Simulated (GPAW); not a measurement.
Runs of GPAW 26.7.0 on Ag3Au4. The cell holds a slab with vacuum, 7 atoms: a = 2.915 Å, b = 2.915 Å, c = 29.192 Å, α = 90.00°, β = 90.00°, γ = 120.00°. 

```csv
task,level,potentials or basis,cell,series job,gap on the mesh (eV),largest force (eV/Å),work function (eV)
single point,BEEF-vdW,"GPAW PAW data sets (gpaw-data 1.2.1), pw","the (0 0 1) slab of AgAu, cut from the database cell, not relaxed",-,none,0.47,5.00
single point,revPBE,"the program's PAW data sets (release 1.2.1) made for this functional, pw","the (0 0 1) slab of AgAu, cut from the database cell, not relaxed",-,none,0.28,4.69
single point,LDA,"the program's PAW data sets (release 1.2.1) made for this functional, pw","the (0 0 1) slab of AgAu, cut from the database cell, not relaxed",-,none,0.41,(b)
single point,PBEsol,"PAW data sets generated in the run's folder for this functional, pw","the (0 0 1) slab of AgAu, cut from the database cell, not relaxed",-,none,0.20,5.00
single point,vdW-DF-cx,"GPAW PAW data sets (gpaw-data 1.2.1), pw","the (0 0 1) slab of AgAu, cut from the database cell, not relaxed",-,none,(a),5.02
single point,RPBE,"the program's PAW data sets (release 1.2.1) made for this functional, pw","the (0 0 1) slab of AgAu, cut from the database cell, not relaxed",-,none,0.33,4.67
single point,r2SCAN,"GPAW PAW data sets (gpaw-data 1.2.1), pw","the (0 0 1) slab of AgAu, cut from the database cell, not relaxed",-,none,0.08,4.80
```

Alike in all rows: no spin polarisation; k mesh 10 × 10 × 1; cutoff (eV) 450; smearing fermi-dirac 0.05 eV.

Q: Estimate the missing entries.

A: (a) 0.07; (b) 5.28.

Caveats: the PAW data sets were made with another functional, which shifts forces and pressure a little (some runs).

A k mesh can miss the band edges, and the runs leave out spin-orbit coupling on Ag, Au.

A gap of «none» marks a metal or a gap under the smearing width.

Runs at the PBE level aren't shown here.

Wall-clock times with 7 atoms in the input: revPBE single point, 2 min; RPBE single point, 2 min; PBEsol single point, 3 min; LDA single point, 3 min; BEEF-vdW single point, 3.4 min; vdW-DF-cx single point, 3.6 min; r2SCAN single point, 5.3 min. They ran on one thread of Intel Xeon Platinum 8375C (Ice Lake). This isn't a like-for-like benchmark. The hosts were shared with other jobs.
